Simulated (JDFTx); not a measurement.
## AlP under changes of volume

One of the cells (20.246 Å³/atom); the others are scaled copies at fixed shape and fractional positions:

```xyz
2
Lattice="0.0000 2.7255 2.7255 2.7255 0.0000 2.7255 2.7255 2.7255 0.0000" Properties=species:S:1:pos:R:3 pbc="T T T"
P     4.0882    4.0882    4.0882
Al    0.0000    0.0000    0.0000
```

- Program: JDFTx 1.7.0 (patched build)
- Functional: PBE
- Potentials or basis: PseudoDojo-SR-PBE-0.5-standard
- Cutoff: 599 eV
- Density cutoff: 2395 eV
- k mesh: 8 × 8 × 8
- Occupations: fermi-dirac, width 0.05 eV
- Spin: no spin polarisation

| volume (Å³/atom) | energy over the lowest point (meV/atom) | pressure (GPa) | gap on the mesh (eV) |
| --- | --- | --- | --- |
| 19.031 | 48.45 | 9.2 | 1.44 |
| 19.436 | 28.28 | 6.8 | 1.48 |
| 19.841 | 13.87 | 4.6 | 1.53 |
| 20.246 | 4.68 | 2.7 | 1.57 |
| 20.651 | ? | ? | ? |
| 21.056 | 0.00 | -0.7 | 1.64 |
| 21.461 | 3.66 | -2.2 | 1.68 |

Task: What does the run at 20.651 Å³/atom give?

Result: Energy over the lowest point 0.20 meV/atom; pressure 0.9 GPa; gap on the mesh 1.60 eV.

Worked out: A Birch-Murnaghan fit of order 3 (a polynomial in V^(-2/3)) to the other rows has its minimum at 20.87 Å³/atom with B0 = V·E''(V) = 82 GPa and B' = 4.1. It gives 0.20 meV/atom at 20.651 Å³/atom, against the run's 0.20, and -dE/dV = 0.9 GPa, against 0.9. A straight line through the other rows of the gap, of slope 1.99 eV per unit of ln V, gives 1.60 eV, against the run's 1.60.

Energies are extrapolated to zero smearing.

Caveats: the empty levels aren't tightly converged.

A mesh can miss the band edges.

Cost: 7 timed runs behind this (PBE equation of state; inputs of 2 atoms) took 18 to 23 s of wall time each (median 20 s), on one thread of Intel Xeon Platinum 8488C (Sapphire Rapids). Launch command: `jdftx -c 1 -i AlP.in -o AlP.out`. The hosts were shared with other jobs.
